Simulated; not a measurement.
A relaxation computed with an electronic-structure code, from input to last step.

```yaml
crystal:
  lattice:
    - [4.3458971055, 0.0, 0.0]
    - [-2.1729485528, 3.7636572956, 0.0]
    - [0.0, 0.0, 7.734513522]
  atoms:
    - { symbol: Ge, position: [0.0, 0.0, 0.0] }
    - { symbol: I, position: [0.3333333333, 0.6666666667, 0.2239533032] }
    - { symbol: I, position: [0.6666666667, 0.3333333333, 0.7760466968] }
basis:
  ecutwfc: 420
kpoints:
  mp_grid: { grid: [9, 9, 4] }
hamiltonian:
  xc: pbe
scf:
  occupations: { method: gaussian, width: 0.02 }
output:
  forces: true
  stress: true
  eigenvalues: true
relax:
  adjacent_minimum: "off"
  f_tol: 0.008
  max_steps: 40
  cell: { stress_tol: 0.015, fix: [a, b, gamma] }
```

```bash
dft run input.yaml --threads 1 --pin off --max-ram 1331MiB --backend cpu --events-out ev --progress --plain --runs-dir out
```

The calculation used DFT PBE, scalar-relativistic, plane waves, PAW.

Of 6 frames 5 are shown, positions in Å and forces in eV/Å; the SCF threshold varies from step to step. Steps run on the plane waves of an earlier cell, with a Pulay correction in the pressure. The basis is chosen afresh for the last frame, the zero of the energies, and at times for earlier ones too; energy and pressure step there, also at an unchanged geometry.

```xyz
3
Lattice="4.3459 0.0000 0.0000 -2.1729 3.7637 0.0000 0.0000 0.0000 7.7345" Properties=species:S:1:pos:R:3:forces:R:3 pbc="T T T" step=1 free_energy_over_end_meV_per_atom=0.10 pressure_GPa=-0.35
Ge    0.0000    0.0000    0.0000    0.0000    0.0000    0.0000
I     0.0000    2.5091    1.7322    0.0000    0.0000   -0.0341
I     2.1729    1.2546    6.0023    0.0000    0.0000    0.0341
3
Lattice="4.3459 0.0000 0.0000 -2.1729 3.7637 0.0000 0.0000 0.0000 7.7321" Properties=species:S:1:pos:R:3:forces:R:3 pbc="T T T" step=2 free_energy_over_end_meV_per_atom=0.02 pressure_GPa=-0.21
Ge    0.0000    0.0000    0.0000    0.0000    0.0000    0.0000
I     0.0000    2.5091    1.7205    0.0000    0.0000    0.0120
I     2.1729    1.2546    6.0116    0.0000    0.0000   -0.0120
3
Lattice="4.3459 0.0000 0.0000 -2.1729 3.7637 0.0000 0.0000 0.0000 7.7308" Properties=species:S:1:pos:R:3:forces:R:3 pbc="T T T" step=3 free_energy_over_end_meV_per_atom=0.00 pressure_GPa=-0.25
Ge    0.0000    0.0000    0.0000    0.0000    0.0000    0.0000
I     0.0000    2.5091    1.7235    0.0000    0.0000    0.0000
I     2.1729    1.2546    6.0073    0.0000    0.0000    0.0000
3
Lattice="4.3459 0.0000 0.0000 -2.1729 3.7637 0.0000 0.0000 0.0000 7.7290" Properties=species:S:1:pos:R:3:forces:R:3 pbc="T T T" step=4 free_energy_over_end_meV_per_atom=0.00 pressure_GPa=-0.25
Ge    0.0000    0.0000    0.0000    0.0000    0.0000    0.0000
I     0.0000    2.5091    1.7235    0.0000    0.0000   -0.0001
I     2.1729    1.2546    6.0054    0.0000    0.0000    0.0001
3
Lattice="4.3459 0.0000 0.0000 -2.1729 3.7637 0.0000 0.0000 0.0000 7.6955" Properties=species:S:1:pos:R:3:forces:R:3 pbc="T T T" step=6 free_energy_over_end_meV_per_atom=0.00 pressure_GPa=-0.25
Ge    0.0000    0.0000    0.0000    0.0000    0.0000    0.0000
I     0.0000    2.5091    1.7234    0.0000    0.0000   -0.0002
I     2.1729    1.2546    5.9721    0.0000    0.0000    0.0002
```

The cell holds layers, and where no dispersion correction was added their binding is poorly described.

Cost: the PBE cell relaxation behind this (3 atoms in its input) took 62 s of wall time on one thread (processor not recorded). The program was a development build.
